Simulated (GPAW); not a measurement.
Ge: relaxation of cell and atoms with PBEsol+D3(BJ)

The system is Ge.

```
CELL_PARAMETERS angstrom
-3.48417 3.48417 3.48417
3.48417 -3.48417 3.48417
3.48417 3.48417 -3.48417
ATOMIC_POSITIONS crystal
Ge 0.29890 0.29890 0.29890
Ge 0.00000 0.20110 0.50000
Ge 0.20110 0.50000 0.00000
Ge 0.50000 0.00000 0.20110
Ge 0.70110 0.70110 0.70110
Ge 0.00000 0.79890 0.50000
Ge 0.79890 0.50000 0.00000
Ge 0.50000 0.00000 0.79890
```

This isn't the form of Ge at room conditions, which is diamond.

```yaml
Program: GPAW 26.7.0
Task: relaxation of cell and atoms
Functional: PBEsol
Dispersion: D3(BJ)
Potentials_or_basis: PAW data sets generated in the run's folder for this functional
Cutoff: 600 eV
Basis: pw
k_mesh: 6 × 6 × 6
Occupations: fermi-dirac, width 0.05 eV
Spin: no spin polarisation
Maxiter: 150
Optimizer: BFGS
Fmax: 0.02 eV/Å
Max_steps: 60
Convergence: density=1e-05 forces=0.0001
```

The relaxed volume is 20.26 Å³/atom and the relaxed cell is a = 5.949 Å, b = 5.949 Å, c = 5.949 Å, α = 109.47°, β = 109.47°, γ = 109.47°. The space group after relaxing (to 0.05 Å) is Ia-3 (No. 206). The energy gained by relaxing is 9.3 meV/atom and the ionic steps are 8. The pressure after relaxing is 0.1 GPa and the largest force after relaxing is 0.003 eV/Å. The band gap on the k mesh is none (metal or under the smearing width) and the dispersion energy per atom is -0.303 eV.

Forces in eV/Å, atoms in the order of the input:
```
Ge   0.002  0.002  0.002
Ge  -0.002  0.002 -0.002
Ge   0.002 -0.002 -0.002
Ge  -0.002 -0.002  0.002
Ge  -0.002 -0.002 -0.002
Ge   0.002 -0.002  0.002
Ge  -0.002  0.002  0.002
Ge   0.002  0.002 -0.002
```

The path:
```
step  energy change (eV)  largest force (eV/Å)  pressure (GPa)  volume (Å³)
   1              0.0000                0.2355           -2.29       169.18
   2             -0.0095                0.1932           -2.27       168.91
   3             -0.0506                0.0761           -1.87       166.44
   4             -0.0556                0.1130           -1.63       165.60
   5             -0.0632                0.1358           -1.05       164.02
   6             -0.0692                0.1106           -0.45       162.71
   7             -0.0733                0.0440            0.02       161.97
   8             -0.0743                0.0035            0.06       162.10
```

Final structure:
```xyz
8
Lattice="-3.4348 3.4348 3.4348 3.4348 -3.4348 3.4348 3.4348 3.4348 -3.4348" Properties=species:S:1:pos:R:3 pbc="T T T"
Ge    1.0099    1.0099    1.0099
Ge    2.4249    1.0099   -1.0099
Ge    1.0099   -1.0099    2.4249
Ge   -1.0099    2.4249    1.0099
Ge    2.4249    2.4249    2.4249
Ge    4.4447   -1.0099    1.0099
Ge   -1.0099    1.0099    4.4447
Ge    1.0099    4.4447   -1.0099
```

Levels at points of the mesh, in eV from the Fermi level:
```tsv
k point	band 14	band 15	band 16	band 17	band 18	band 19
(0.00, 0.00, 0.00)	-1.43	-1.43	-0.82	1.68	1.68	1.68
(0.50, 0.00, 0.00)	-2.01	-1.19	-1.19	0.37	0.37	1.80
(0.50, 0.50, 0.00)	-2.01	-1.19	-1.19	0.37	0.37	1.80
(0.50, 0.50, 0.50)	-1.56	0.48	0.48	0.48	1.57	2.46
```

It took 18 min on 1 thread of Arm Neoverse V1, with other jobs on the host, peak memory 0.5 GiB.

Caveat: the real-space grid changes only in steps as the cell moves; pairwise dispersion overbinds metals, which lowers pressure and volume.
